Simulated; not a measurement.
## Trial inputs on NiO₂

The reference input for the program (plane-wave DFT with PAW):

```yaml
crystal:
  lattice:
    - [2.4377, -1.40705, 0.0]
    - [2.4377, 1.40705, 0.0]
    - [-1.60732, 0.0, 4.52531]
  atoms:
    - { symbol: Ni, position: [0.0, 0.0, 0.0], spin: 2.0 }
    - { symbol: O, position: [0.738, 0.738, 0.231] }
    - { symbol: O, position: [0.262, 0.262, 0.769] }
basis:
  ecutwfc: 420
kpoints:
  mp_grid: { grid: [6, 6, 4] }
hamiltonian:
  xc: pbe
scf:
  occupations: { method: gaussian, width: 0.1 }
  lower_state_search: "off"
output:
  forces: true
  stress: true
  eigenvalues: true
  populations: true
magnetization:
  spin_polarized: true
```

Command:

```bash
dft run input.yaml --threads 1 --pin off --max-ram 1331MiB --backend cpu --events-out ev --progress --plain --runs-dir out
```

The run converges in 16 SCF iterations on 47 irreducible k-points: pressure -10.00 GPa, largest force 1.772 eV/Å, gap on the sampled k-points 0.89 eV, cell moment 0.00 μB. It warns that the starting moments were lost.

These settings were drawn at random to show what each does; none of the numbers is a converged property of the crystal. Each trial's input is given as a difference from the reference's; energies are extrapolated to zero smearing where there is one, and pressure is positive in compression.

Trial 1:

```diff
 crystal:
   atoms:
-    - { symbol: Ni, position: [0.0, 0.0, 0.0], spin: 2.0 }
+    - { symbol: Ni, position: [0.0, 0.0, 0.0] }
 scf:
-  lower_state_search: "off"
+  n_extra_bands: 0
+  max_iter: 56
 output:
-  populations: true
-magnetization:
-  spin_polarized: true
```

What does the program give?

The program refuses the input:

```text
Error: inconsistent input (scf.n_extra_bands, scf.occupations.method): n_bands = 15 leaves no empty band above the 15 bands per channel that the deck's 30 electrons occupy, and the occupations search for the Fermi level (a smearing at a finite width, or tetrahedra): a level found among occupied bands alone can fill a metal as an insulator …
```

Trial 2 (origin moved):

```diff
 crystal:
   atoms:
-    - { symbol: Ni, position: [0.0, 0.0, 0.0], spin: 2.0 }
-    - { symbol: O, position: [0.738, 0.738, 0.231] }
-    - { symbol: O, position: [0.262, 0.262, 0.769] }
+    - { symbol: Ni, position: [0.422, 0.713, 0.566] }
+    - { symbol: O, position: [1.16, 1.451, 0.797] }
+    - { symbol: O, position: [0.684, 0.975, 1.335] }
 hamiltonian:
-  xc: pbe
+  xc: revpbe
 scf:
-  lower_state_search: "off"
 output:
-  populations: true
-magnetization:
-  spin_polarized: true
```

What does the program give?

The run converges in 7 SCF iterations on 47 irreducible k-points: pressure -6.12 GPa, largest force 1.641 eV/Å, gap on the sampled k-points 0.92 eV. Forces of revPBE on these PAW sets can be off by 10 %.

Trial 3:

```diff
 crystal:
   atoms:
-    - { symbol: Ni, position: [0.0, 0.0, 0.0], spin: 2.0 }
+    - { symbol: Ni, position: [0.0, 0.0, 0.0] }
 scf:
-  occupations: { method: gaussian, width: 0.1 }
-  lower_state_search: "off"
+  occupations: { method: cold, width: "0.01 Ry" }
 output:
-  populations: true
-magnetization:
-  spin_polarized: true
```

What does the program give?

The run converges in 8 SCF iterations on 47 irreducible k-points: the reference's energy to 0.01 meV per atom, pressure -10.00 GPa, largest force 1.772 eV/Å, gap on the sampled k-points 0.89 eV.

Trial 4 (volume scaled):

```diff
 crystal:
   lattice:
-    - [2.4377, -1.40705, 0.0]
-    - [2.4377, 1.40705, 0.0]
-    - [-1.60732, 0.0, 4.52531]
+    - [2.7335055597, -1.5777901291, 0.0]
+    - [2.7335055597, 1.5777901291, 0.0]
+    - [-1.8023621267, 0.0, 5.0744390386]
   atoms:
-    - { symbol: Ni, position: [0.0, 0.0, 0.0], spin: 2.0 }
+    - { symbol: Ni, position: [0.0, 0.0, 0.0] }
 kpoints:
-  mp_grid: { grid: [6, 6, 4] }
+  mp_grid: { grid: [1, 5, 2] }
 hamiltonian:
+  hubbard: { sites: [{ species: Ni, l: d, u_eff: 1.2 }] }
 scf:
-  lower_state_search: "off"
 output:
-  populations: true
-magnetization:
-  spin_polarized: true
```

How does this run end?

The run converges in 12 SCF iterations on 6 irreducible k-points: pressure -26.93 GPa, largest force 3.035 eV/Å, gap on the sampled k-points 0.82 eV. It warns that the mesh lowers the symmetry. Under a U the state reached may not be the lowest.

Trial 5:

```diff
 crystal:
   atoms:
-    - { symbol: Ni, position: [0.0, 0.0, 0.0], spin: 2.0 }
+    - { symbol: Ni, position: [0.0, 0.0, 0.0] }
 kpoints:
-  mp_grid: { grid: [6, 6, 4] }
+  mp_grid: { kspacing: 0.71 }
 hamiltonian:
+  hubbard: { sites: [{ species: Ni, l: d, u: 4.7, j: 0.44 }] }
 scf:
-  lower_state_search: "off"
 output:
-  populations: true
-magnetization:
-  spin_polarized: true
```

What happens?

The run converges in 12 SCF iterations on 14 irreducible k-points: pressure -9.21 GPa, largest force 1.587 eV/Å, gap on the sampled k-points 1.09 eV.

Trial 6:

```diff
 crystal:
   atoms:
-    - { symbol: Ni, position: [0.0, 0.0, 0.0], spin: 2.0 }
+    - { symbol: Ni, position: [0.0, 0.0, 0.0] }
 basis:
+  ecutrho_ratio: 2
 kpoints:
-  mp_grid: { grid: [6, 6, 4] }
+  mp_grid: { kspacing: 0.68 }
 hamiltonian:
+  hubbard:
+    sites: [{ species: Ni, l: d, u: 5.1, j: 0.73 }]
+    projectors: atomic
 scf:
+  n_extra_bands: 1
+  max_iter: 86
 output:
-  populations: true
-magnetization:
-  spin_polarized: true
```

How does this run end?

The run converges in 11 SCF iterations on 17 irreducible k-points: pressure -8.88 GPa, largest force 1.682 eV/Å, gap on the sampled k-points 1.23 eV. It warns that the density cutoff lies under the recommended one.

Wall-clock times with 3 atoms in the input, where recorded: PBE+U single point (3 runs), 3.2 to 4.6 s each; revPBE single point, 4.5 s; PBE single point (2 runs), 3.9 to 14 s each. They ran on one thread (processor not recorded). The times give a sense of scale, and aren't a controlled comparison. The program was a development build.
